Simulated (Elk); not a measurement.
## A series in volume scale on AgCl

All-electron APW+lo DFT of a crystal at fixed atoms, scaled to volume_scale times the given cell; pressure positive in compression, energy less spherical unpolarised free atoms, largest_vzz the field gradient of largest size among the nuclei. The results are calculated, by Elk 11.2.3 patched.

The cell before it is scaled or strained (space group Cmcm, No. 63):
```
cell vectors (Å)
   1.8709    -5.5566     0.0000
   1.8709     5.5566     0.0000
   0.0000     0.0000     3.9240
atoms (fractions of the cell vectors)
Ag  0.39656  0.60344  0.75000
Ag  0.60344  0.39656  0.25000
Cl  0.86545  0.13455  0.25000
Cl  0.13455  0.86545  0.75000
```

Settings of every row: method all-electron APW+lo; functional PBE; relativity scalar; k mesh 8x8x7; filling fermi-dirac; smearing width 0.0272 eV; radius times cutoff 8; density cutoff 16 1/bohr; wave l max 10; potential l max 7; inner l max 3; radial mesh scale 2; empty states per atom 8; radial step 4; loop limit 120; point nuclei yes; added local orbitals Cl d.

Atom:
```
element  start moment (sign of the seed field)  sphere radius (Å)
     Ag                                      0             1.3653
     Ag                                      0             1.3653
     Cl                                      0             1.1536
     Cl                                      0             1.1536
```

Limits: field gradient without spin-orbit coupling on heavy atoms; the cell comes from a prototype or a list of computed structures and needn't be the stable phase.

```
row  volume scale  V (Å³/atom)  largest V_zz (1e21 V/m^2)
  1          0.94       19.173                     -5.402
  2          0.96       19.581                     -5.402
  3          0.98       19.989                     -5.399
  4          0.99       20.193                     -5.398
  5             1       20.397                     -5.396
  6          1.01       20.601                     -5.393
  7          1.02       20.805                     -5.391
  8          1.04       21.213                     -5.383
  9          1.06        21.62                          ?
```

Question: what largest V_zz should row 9 give?

Worked fit of largest V_zz. Take t = volume scale − 0.99. The shown rows have t = -0.05, -0.03, -0.01, 0, 0.01, 0.02, 0.03, 0.05. Least squares give largest V_zz = −5.3979 + 0.188 × t + 2.12 × t² 1e21 V/m^2; a straight line predicts inner rows, each left out in turn, worse (root mean square 0.0015 against 0.00053 1e21 V/m^2). The rows lie off it by 0.000, 0.000, 0.001, 0.000, 0.000, 0.000, -0.001, 0.000. The withheld row has t = 0.07, so the fit gives −5.3979 + 0.188 × (0.07) + 2.12 × (0.07)² = -5.374 1e21 V/m^2.

The calculation gave -5.376 1e21 V/m^2. The fit lies 0.002 1e21 V/m^2 (7.7 % of the column's range) above it; its largest miss of a shown row is 0.001 1e21 V/m^2. This row lies beyond the range of the fit.

Cost: 9 timed runs behind this (inputs of 4 atoms) took 3.1 to 5.8 min of wall time each (median 3.6 min), on one thread of various Arm Neoverse and Intel Xeon processors. Launch command: `OMP_NUM_THREADS=1 elk`. The hosts were shared with other jobs.
